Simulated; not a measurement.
A relaxation computed with an electronic-structure code, from input to last step.

```yaml
crystal:
  lattice:
    - [-1.8135, 1.8135, 3.7275]
    - [1.8135, -1.8135, 3.7275]
    - [1.8135, 1.8135, -3.7275]
  atoms:
    - { symbol: Ta, position: [0.0, 0.0, 0.0] }
    - { symbol: Ni, position: [0.75, 0.25, 0.5] }
    - { symbol: Ni, position: [0.25, 0.75, 0.5] }
    - { symbol: Ni, position: [0.5, 0.5, 0.0] }
basis:
  ecutwfc: 420
kpoints:
  mp_grid: { grid: [16, 16, 16] }
hamiltonian:
  xc: pbesol
scf:
  occupations: { method: gaussian, width: 0.1 }
output:
  forces: true
  stress: true
  eigenvalues: true
relax:
  adjacent_minimum: "off"
  f_tol: 0.005
  max_steps: 80
  cell: { stress_tol: 0.05 }
```

```bash
dft run input.yaml --threads 1 --pin off --max-ram 2560MiB --backend cpu --events-out ev --progress --plain --runs-dir out
```

Level of theory: DFT PBEsol, scalar-relativistic, plane waves, PAW.

Of 5 frames 5 are shown, positions in Å and forces in eV/Å; the SCF threshold varies from step to step. Steps run on the plane waves of an earlier cell, with a Pulay correction in the pressure. The basis is chosen afresh for the last frame, the zero of the energies, and at times for earlier ones too; energy and pressure can step there, also at an unchanged geometry. Where two frames share a geometry here, they differ by under 2 meV/atom and 0.3 GPa. Spin polarisation was left out; whether the Ni atoms would carry moments isn't shown by this run.

```xyz
4
Lattice="-1.8135 1.8135 3.7275 1.8135 -1.8135 3.7275 1.8135 1.8135 -3.7275" Properties=species:S:1:pos:R:3:forces:R:3 pbc="T T T" step=1 free_energy_over_end_meV_per_atom=7.81 pressure_GPa=-6.80
Ta    0.0000    0.0000    0.0000    0.0000    0.0000    0.0000
Ni    0.0000    1.8135    1.8638    0.0000    0.0000    0.0000
Ni    1.8135    0.0000    1.8638    0.0000    0.0000    0.0000
Ni    0.0000    0.0000    3.7275    0.0000    0.0000    0.0000
4
Lattice="-1.7960 1.7960 3.6943 1.7960 -1.7960 3.6943 1.7960 1.7960 -3.6943" Properties=species:S:1:pos:R:3:forces:R:3 pbc="T T T" step=2 free_energy_over_end_meV_per_atom=-0.10 pressure_GPa=-0.31
Ta    0.0000    0.0000    0.0000    0.0000    0.0000    0.0000
Ni    0.0000    1.7960    1.8471    0.0000    0.0000    0.0000
Ni    1.7960    0.0000    1.8471    0.0000    0.0000    0.0000
Ni    0.0000    0.0000    3.6943    0.0000    0.0000    0.0000
4
Lattice="-1.7947 1.7947 3.6949 1.7947 -1.7947 3.6949 1.7947 1.7947 -3.6949" Properties=species:S:1:pos:R:3:forces:R:3 pbc="T T T" step=3 free_energy_over_end_meV_per_atom=-0.13 pressure_GPa=0.02
Ta    0.0000    0.0000    0.0000    0.0000    0.0000    0.0000
Ni    0.0000    1.7947    1.8474    0.0000    0.0000    0.0000
Ni    1.7947    0.0000    1.8474    0.0000    0.0000    0.0000
Ni    0.0000    0.0000    3.6949    0.0000    0.0000    0.0000
4
Lattice="-1.7945 1.7945 3.6957 1.7945 -1.7945 3.6957 1.7945 1.7945 -3.6957" Properties=species:S:1:pos:R:3:forces:R:3 pbc="T T T" step=4 free_energy_over_end_meV_per_atom=-0.13 pressure_GPa=0.01
Ta    0.0000    0.0000    0.0000    0.0000    0.0000    0.0000
Ni    0.0000    1.7945    1.8479    0.0000    0.0000    0.0000
Ni    1.7945    0.0000    1.8479    0.0000    0.0000    0.0000
Ni    0.0000    0.0000    3.6957    0.0000    0.0000    0.0000
4
Lattice="-1.7945 1.7945 3.6957 1.7945 -1.7945 3.6957 1.7945 1.7945 -3.6957" Properties=species:S:1:pos:R:3:forces:R:3 pbc="T T T" step=5 free_energy_over_end_meV_per_atom=0.00 pressure_GPa=0.01
Ta    0.0000    0.0000    0.0000    0.0000    0.0000    0.0000
Ni    0.0000    1.7945    1.8479    0.0000    0.0000    0.0000
Ni    1.7945    0.0000    1.8479    0.0000    0.0000    0.0000
Ni    0.0000    0.0000    3.6957    0.0000    0.0000    0.0000
```

The run took 57 s on 1 thread of AMD EPYC 9R45 96-Core Processor (Zen 5), with other jobs on the host, peak memory 0.79 GiB.

Spin–orbit coupling is left out, which can shift energies with elements as heavy as these.